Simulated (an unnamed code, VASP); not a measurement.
## BN (Qingsongite) in two plane-wave programs

Wanted: the spread between two codes on one cell, functional and k mesh. The cell is taken from a series of runs on this material, whose earlier steps may have relaxed, scaled, displaced or heated it; both programs get it as it stands.

Method: plane waves, with VASP 6.6.1 beside it; PBE, in the unnamed code.

**1. The structure**

Symmetry: F-43m, No. 216, cubic system. The conventional cell has a = 3.566 Å, b = 3.566 Å, c = 3.566 Å, α = 90.00°, β = 90.00°, γ = 90.00°. Nearest to N lie 4 B at 1.54 Å. B has 4 N at 1.54 Å nearest. Farther neighbours and most contacts between anions are not listed.

**2. VASP: single point, PBE, pair 1**

A single point takes one fixed geometry, so differences don't come from the geometry; what else differs is listed under the comparison.

Lines of VASP's logs that name or quote its potential files are left out.

The input, INCAR:

```
SYSTEM = BN
PREC = Accurate
ENCUT = 520
EDIFF = 1E-06
NELM = 120
ISMEAR = 0
SIGMA = 0.01
LREAL = .FALSE.
ALGO = Normal
GGA = PE
NBANDS = 10
LORBIT = 11
LWAVE = .FALSE.
LCHARG = .FALSE.
ISIF = 2
LASPH = .TRUE.
GGA_COMPAT = .FALSE.
EFERMI = MIDGAP
```

The input, POSCAR:

```
BN
1.0
    0.0000000000      1.7830713297      1.7830713297
    1.7830713297      0.0000000000      1.7830713297
    1.7830713297      1.7830713297      0.0000000000
N B
1 1
Direct
    0.7500000000      0.7500000000      0.7500000000
    0.0000000000      1.0000000000      0.0000000000
```

The input, KPOINTS:

```
Automatic mesh
0
Gamma
11 11 11
0 0 0
```

Potentials, in the order of the species: N and B (PBE family, release 64).

The run is started by

```sh
mpirun -np 1 vasp_std
```

Numbers of over 12 decimals in the logs are rounded to 6 here.

Log:

```text
[banner, memory and clock lines left out]
running    1 mpi-ranks, on    1 nodes
 distrk:  each k-point on    1 cores,    1 groups
 distr:  one band on    1 cores,    1 groups

 POSCAR found type information on POSCAR N B
 POSCAR found :  2 types and       2 ions
 LDA part: xc-table for (Slater+PW92), standard interpolation
 POSCAR, INCAR and KPOINTS ok, starting setup
 FFT: planning ... GRIDC
 FFT: planning ... GRID_SOFT
 FFT: planning ... GRID
 WAVECAR not read
 entering main loop
       N       E                     dE             d eps       ncg     rms          rms(c)
DAV:   1     0.882032176451E+01    0.88203E+01   -0.51545E+03  1160   0.803E+02
DAV:   2    -0.180136117208E+02   -0.26834E+02   -0.26218E+02  1326   0.170E+02
DAV:   3    -0.184459236759E+02   -0.43231E+00   -0.43188E+00  1306   0.196E+01
DAV:   4    -0.184463921813E+02   -0.46851E-03   -0.46850E-03  1216   0.707E-01
DAV:   5    -0.184463926225E+02   -0.44116E-06   -0.44116E-06  1274   0.218E-02    0.694E+00
DAV:   6    -0.175163784722E+02    0.93001E+00   -0.29700E+00  1178   0.110E+01    0.342E+00
DAV:   7    -0.174302920089E+02    0.86086E-01   -0.12376E-01  1226   0.305E+00    0.197E+00
DAV:   8    -0.174147571884E+02    0.15535E-01   -0.39296E-02  1268   0.155E+00    0.217E-01
DAV:   9    -0.174149776303E+02   -0.22044E-03   -0.85192E-04  1204   0.273E-01    0.843E-02
DAV:  10    -0.174150525886E+02   -0.74958E-04   -0.11284E-04  1238   0.969E-02    0.152E-02
DAV:  11    -0.174150573299E+02   -0.47413E-05   -0.90387E-06  1302   0.259E-02    0.104E-02
DAV:  12    -0.174150572904E+02    0.39489E-07   -0.16786E-06   696   0.956E-03
   1 F= -.17415057E+02 E0= -.17415057E+02  d E =0.000000E+00
```

Parts of OUTCAR (step 2):

```text
ion  position               nearest neighbor table
   1  0.750  0.750  0.750-   2 1.54   2 1.54   2 1.54   2 1.54
   2  0.000  0.000  0.000-   1 1.54   1 1.54   1 1.54   1 1.54

  LATTYP: Found a face centered cubic cell.
 ALAT       =     3.5661426594

 Subroutine GETGRP returns: Found 24 space group operations
 (whereof 24 operations were pure point group operations)

The static configuration has the point symmetry T_d .

 Found     56 irreducible k-points:

   k-points           NKPTS =     56   k-points in BZ     NKDIM =     56   number of bands    NBANDS=     10

   dimension x,y,z NGX =    20 NGY =   20 NGZ =   20
   dimension x,y,z NGXF=    40 NGYF=   40 NGZF=   40

   ENCUT  =  520.0 eV  38.22 Ry    6.18 a.u.   4.69  4.69  4.69*2*pi/ulx,y,z

   NELECT =       8.0000    total number of electrons

 k-points in reciprocal lattice and weights: Automatic mesh
   0.00000000  0.00000000  0.00000000       0.001
   0.09090909  0.00000000  0.00000000       0.006
   0.18181818  0.00000000  0.00000000       0.006
   0.27272727  0.00000000  0.00000000       0.006
   0.36363636  0.00000000  0.00000000       0.006
   0.45454545  0.00000000  0.00000000       0.006
   0.09090909  0.09090909  0.00000000       0.005
   0.18181818  0.09090909  0.00000000       0.018
   0.27272727  0.09090909  0.00000000       0.018
[...]
-0.36363636  0.45454545  0.18181818       0.018
  -0.27272727  0.45454545  0.18181818       0.018

 average (electrostatic) potential at core
       1 -59.9110       2 -23.9055

 E-fermi :  10.2193

 k-point     1 :       0.0000    0.0000    0.0000
  band No.  band energies     occupation
      1     -12.7882      2.00000
      2       7.9142      2.00000
      3       7.9142      2.00000
      4       7.9142      2.00000
      5      16.9292      0.00000
      6      16.9292      0.00000
      7      16.9292      0.00000
      8      18.9360      0.00000
      9      33.4428      0.00000
    ...

 k-point     2 :       0.0909    0.0000    0.0000
  band No.  band energies     occupation
      1     -12.5807      2.00000
      2       6.8147      2.00000
      3       7.6914      2.00000
      4       7.6914      2.00000
      5      17.2333      0.00000
      6      17.2663      0.00000
      7      17.2663      0.00000
      8      19.5636      0.00000
      9      33.0844      0.00000
    ...

 k-point     3 :       0.1818    0.0000    0.0000
  band No.  band energies     occupation
      1     -11.9661      2.00000
      2       4.3642      2.00000
      3       7.1698      2.00000
      4       7.1698      2.00000
      5      17.6820      0.00000
      6      18.0081      0.00000
      7      18.0081      0.00000
      8      20.9978      0.00000
      9      32.1331      0.00000
    ...

  Total        1.4333965      1.4333965      1.4333965     -0.0000000     -0.0000000      0.0000000
  in kB      202.5539818    202.5539818    202.5539818     -0.0000000     -0.0000000      0.0000000
  external PRESSURE =     202.5539818 kB  Pullay stress =       0.0000000 kB

  energy-cutoff  :      520.00
  volume of cell :       11.34
      direct lattice vectors                 reciprocal lattice vectors
     0.000000000  1.783071330  1.783071330    -0.280415030  0.280415030  0.280415030
     1.783071330  0.000000000  1.783071330     0.280415030 -0.280415030  0.280415030
     1.783071330  1.783071330  0.000000000     0.280415030  0.280415030 -0.280415030

 POSITION                                       TOTAL-FORCE (eV/Angst)
 -----------------------------------------------------------------------------------
      2.67461      2.67461      2.67461         0.000000      0.000000      0.000000
      0.00000      0.00000      0.00000        -0.000000     -0.000000     -0.000000
 -----------------------------------------------------------------------------------
    total drift:                               -0.000000     -0.000000     -0.000000

  FREE ENERGIE OF THE ION-ELECTRON SYSTEM (eV)
  ---------------------------------------------------
  free  energy   TOTEN  =       -17.4150572904 eV

  energy  without entropy=      -17.4150572904  energy(sigma->0) =      -17.41505729

 total charge
# of ion       s       p       d       tot
------------------------------------------
    1        1.218   2.803   0.000   4.021
    2        0.692   1.417   0.000   2.110
--------------------------------------------------
tot          1.910   4.220   0.000   6.131

[... 3 further parts left out ...]
```

The run ends at a pressure of 20.26 GPa.

**3. The unnamed code: single point, PBE, pair 1**

The unnamed code runs on its default PAW (the set named soft_2) files.

The same cell, functional and mesh now go to the unnamed code, which takes its cutoff from its data sets.

The input, input.yaml:

```yaml
crystal:
  lattice:
    - [0.0, 1.7830713297, 1.7830713297]
    - [1.7830713297, 0.0, 1.7830713297]
    - [1.7830713297, 1.7830713297, 0.0]
  atoms:
    - { symbol: "N", position: [0.75, 0.75, 0.75] }
    - { symbol: B, position: [0.0, 0.0, 0.0] }
kpoints:
  mp_grid: { grid: [11, 11, 11] }
scf:
  occupations: { method: fixed }
hamiltonian:
  xc: pbe
  pseudopotentials: { kind: paw }
output:
  optics:
    e_range: [0, 14]
    de: 0.05
    sigma: 0.1
    nscf_kmesh: { grid: [12, 12, 12] }
    bands: { spectra_wanted_up_to: 14 }
```

The run is started by

```sh
dft run input.yaml --threads 4 --pin off --max-ram 8192MiB --backend cpu --events-out ev --progress --plain --runs-dir out
```

Log:

```text
Engine: dft, x86_64-unknown-linux-gnu
Pseudopotentials: kind: paw
Pseudopotential: N, paw, valence charge 5, recommended cutoff 420 eV (normal), N.paw
Pseudopotential: B, paw, valence charge 3, recommended cutoff 420 eV (normal), B.paw
Functional definition: PBE
  parameter kappa = 0.804
  parameter beta = 0.066725
  exchange = pbe_x(kappa = kappa, mu = beta*pi^2/3)
  correlation = pbe_c(beta = beta)
Crystal: 2 atoms, lattice volume = 11.338 Å³
Basis set: ecut = 420 eV, 229 PW (Γ)
Bands: 8, of which v1, the nominal top of the filled ones, is band 4 counted from 1 (3 counted from 0)
Symmetry: 24 space group operations
Space group: F-43m (ITA 216), of the structure as read, at distance tolerance 2.2e-5 Å
k-points: 56 of 1331 (time reversal used)
Non-local potential: N, projectors of the file, l = 0: 2, l = 1: 2, l = 2: 1
Non-local potential: B, projectors of the file, l = 0: 2, l = 1: 2, l = 2: 1
PAW form: soft (Blöchl's): semilocal exchange-correlation on the pseudo side does not see the compensation charge
PAW one-centre angular grid: N, 110 points (default); XC on 64 Gauss nodes
PAW one-centre angular grid: B, 110 points (default); XC on 64 Gauss nodes
Initial density: superposition of atomic densities (neutral atoms: chi_scale 0, normalization atom), corrected by the library's trained network
Initial wavefunctions: pseudopotential atomic-orbital guess
Functional: x = pbe(κ = 0.804, μ = 0.219515), c = pbe(β = 0.066725)
SCF iter   1: F=—  HF=-542.241686 eV  |F-HF|=—  |Δ(HF+E_count)|=         —  Δρ=1.71e-3  dr2=8.65e-5  ethr=1.77e-3  ⟨swp⟩=3.9  Hψ=2562  notcnv=0  defer=84
preconditioner: auto → none  [insulator: Δε(μ)=4.612 eV  Ē_g=20.602 eV  n_scr=0 (ndim 8)  ℏωp=31.2 eV  f_vac=0.000  ε∞_Penn≈3.3]
SCF iter   2: F=—  HF=-542.241933 eV  |F-HF|=—  |Δ(HF+E_count)|=   2.47e-4  Δρ=8.67e-4  dr2=2.56e-5  ethr=1.08e-6  ⟨swp⟩=2.0  Hψ=1220  notcnv=0  defer=96
SCF iter   3: F=—  HF=-542.242035 eV  |F-HF|=—  |Δ(HF+E_count)|=   1.02e-4  Δρ=1.46e-4  dr2=1.55e-6  ethr=3.21e-7  ⟨swp⟩=2.0  Hψ=761  notcnv=0  defer=84
SCF iter   4: F=—  HF=-542.242033 eV  |F-HF|=—  |Δ(HF+E_count)|=   1.68e-6  Δρ=4.39e-5  dr2=9.93e-8  ethr=1.94e-8  ⟨swp⟩=2.6  Hψ=671  notcnv=0
SCF iter   5: F=—  HF=-542.242034 eV  |F-HF|=—  |Δ(HF+E_count)|=   9.59e-7  Δρ=1.61e-5  dr2=6.60e-9  ethr=1.24e-9  ⟨swp⟩=2.0  Hψ=659  notcnv=0
SCF iter   6: F=—  HF=-542.242034 eV  |F-HF|=—  |Δ(HF+E_count)|=   9.06e-9  Δρ=7.97e-7  dr2=3.28e-11  ethr=8.25e-11  ⟨swp⟩=2.5  Hψ=658  notcnv=0
SCF iter   7: F=-542.242034 eV  HF=-542.242034 eV  |F-HF|=2.27e-13  |Δ(HF+E_count)|=  1.92e-11  Δρ=3.30e-7  dr2=4.33e-12  ethr=1.00e-12  ⟨swp⟩=2.9  Hψ=1486  notcnv=0
SCF 1 converged in 7 iterations: F = -542.242034 eV  dr2 = 4.33e-12
  greatest PAW one-centre occupation: 0.791 electrons in one spin orbital (limit 2), on the N atom at site 0 (counted from 0), in its partial waves of l = 0
NSCF: frozen V_eff on 72 k-points
NSCF: frozen V_eff on 1 k-points
output.optics: what the bands over the 10 summed would add to eps1, eps2 and the energy-loss function is held between a lower and an upper bound (5 Lanczos steps). eps1, eps2 and their loss function (loss_summed_bands) are given on every row as the summed bands alone make them. Along an axis, on a row where the two bounds hold the loss function to about 1 % of the greater of itself and 0.5 % of |1/eps|, its cell (loss_completed) is given, with the completed eps1 and eps2 that it is formed of (a cell that is left empty reads nan in the table and null in the record). The two bounds hold it so along every axis on all 281 rows up to 14.000 eV. [rest of the remark cut]
SCF converged after 7 iterations
Free energy (F): -542.242034 eV
Harris-Foulkes:  -542.242034 eV  (|F-HF|=2.27e-13)
Internal energy: -542.242034 eV  (E = F + TS)
E sigma→0 (E₀):  -542.242034 eV
Fermi energy:    11.850466 eV
--- Per-component energies (eV) ---
  E_band       = 30.119125
  E_kinetic    = 188.083061
  E_local      = -171.286795  (includes V_loc(G=0)·N_el)
  E_nonlocal   = 56.951405
  E_hartree    = 48.056752
  E_xc         = -94.051189
  E_vxc        = -117.023790  (∫ρ·V_xc dr)
  E_paw        = -206.700733  (= ΣΔE_a)
  E_vpaw       = -22.718367  (= ΣTr[D̂ρ^β])
  E_aug_tail   = 0.000103  (compensation charges beyond the density's cutoff)
  E_ewald      = -363.294639
  E_smearing   = -0.000000  (= −TS)
  E_closure    = 0.000000  (closes the sum)
  Σ components = -542.242034   (vs F -542.242034, Δ=0.00e0)
--- Band table (eV; the first three rows and the last of 56) ---
  k-point 0: bands = ["-8.8545", "11.8505", "11.8505", "11.8505", "20.8754", "20.8754", "20.8754", "22.8400"]
  k-point 1: bands = ["-8.6466", "10.7505", "11.6279", "11.6279", "21.1747", "21.2121", "21.2121", "23.4733"]
  k-point 2: bands = ["-8.0321", "8.2999", "11.1048", "11.1048", "21.6151", "21.9522", "21.9522", "24.9155"]
  k-point 55: bands = ["-2.7629", "3.8769", "4.2273", "5.8784", "21.3167", "25.3506", "26.8372", "27.7255"]
```

It took 10 s on 4 threads of Intel Xeon at 2.50GHz (Skylake/Cascade Lake), shared host; peak memory 0.46 GiB.

**4. Side by side**

Known differences besides the potentials themselves: fixed occupations in the unnamed code, narrow Gaussian smearing in VASP; the cutoff is 420 eV in the unnamed code and 520 eV in VASP. Total energies have different zeros and are not compared.

The two programs side by side:

| quantity | unnamed code | VASP | difference |
| --- | --- | --- | --- |
| gap on the k mesh (eV) | 4.621 | 4.610 | +0.011 |

A gap on the mesh is an upper bound, since the band edges may lie between its points.

**5. VASP: single point, PBE, pair 2**

A single point takes one fixed geometry, so differences don't come from the geometry; what else differs is listed under the comparison. The cell compared in this pair holds 11.57 Å³, against 11.34 Å³ for the pair before.

INCAR is that of step 2.

The input, POSCAR:

```
BN
1.0
    0.0000000000      1.7953687620      1.7953687620
    1.7953687620      0.0000000000      1.7953687620
    1.7953687620      1.7953687620      0.0000000000
N B
1 1
Direct
    0.7500000000      0.7500000000      0.7500000000
    0.0000000000      1.0000000000      0.0000000000
```

KPOINTS is that of step 2.

The run is started by

```sh
mpirun -np 1 vasp_std
```

Log:

```text
[... set-up lines as in an earlier step ...]
 entering main loop
       N       E                     dE             d eps       ncg     rms          rms(c)
DAV:   1     0.104413779824E+02    0.10441E+02   -0.51381E+03  1138   0.803E+02
DAV:   2    -0.179569947482E+02   -0.28398E+02   -0.27763E+02  1374   0.170E+02
DAV:   3    -0.184352374089E+02   -0.47824E+00   -0.47739E+00  1308   0.196E+01
DAV:   4    -0.184358366203E+02   -0.59921E-03   -0.59919E-03  1236   0.750E-01
[...]
DAV:  10    -0.174386533360E+02   -0.78035E-04   -0.11576E-04  1250   0.983E-02    0.150E-02
DAV:  11    -0.174386582919E+02   -0.49559E-05   -0.96247E-06  1306   0.266E-02    0.104E-02
DAV:  12    -0.174386582507E+02    0.41197E-07   -0.17773E-06   716   0.976E-03
   1 F= -.17438658E+02 E0= -.17438658E+02  d E =0.000000E+00
```

Parts of OUTCAR (step 5):

```text
  Total        0.8223511      0.8223511      0.8223511      0.0000000      0.0000000     -0.0000000
  in kB      113.8352746    113.8352746    113.8352746      0.0000000      0.0000000     -0.0000000
  external PRESSURE =     113.8352746 kB  Pullay stress =       0.0000000 kB

 POSITION                                       TOTAL-FORCE (eV/Angst)
 -----------------------------------------------------------------------------------
      2.69305      2.69305      2.69305         0.000000      0.000000      0.000000
      0.00000      0.00000      0.00000        -0.000000     -0.000000     -0.000000
 -----------------------------------------------------------------------------------
    total drift:                               -0.000000     -0.000000     -0.000000

  FREE ENERGIE OF THE ION-ELECTRON SYSTEM (eV)
  ---------------------------------------------------
  free  energy   TOTEN  =       -17.4386582507 eV

  energy  without entropy=      -17.4386582507  energy(sigma->0) =      -17.43865825

[... 1 part as in an earlier step ...]

[... 2 further parts left out ...]
[key lines of the parts left out:]
E-fermi :   9.9471
```

The run ends at a pressure of 11.38 GPa.

(Continued in part 2 of 2.)

[Lines on the potential files, build, host, timing and source positions are cut from VASP's logs without a mark.]

[Logs are printed without paths, hosts, clocks, repeated set-up lines and the standing remarks that a program may print on its own settings, such as how far it seeks lower states.]

[Hosts, paths, dates, database ids (printed as entryN), source tags and the programs' standing remarks are cut or masked in the printed files.]

[VASP runs that did not converge can be left out without a line of their own.]
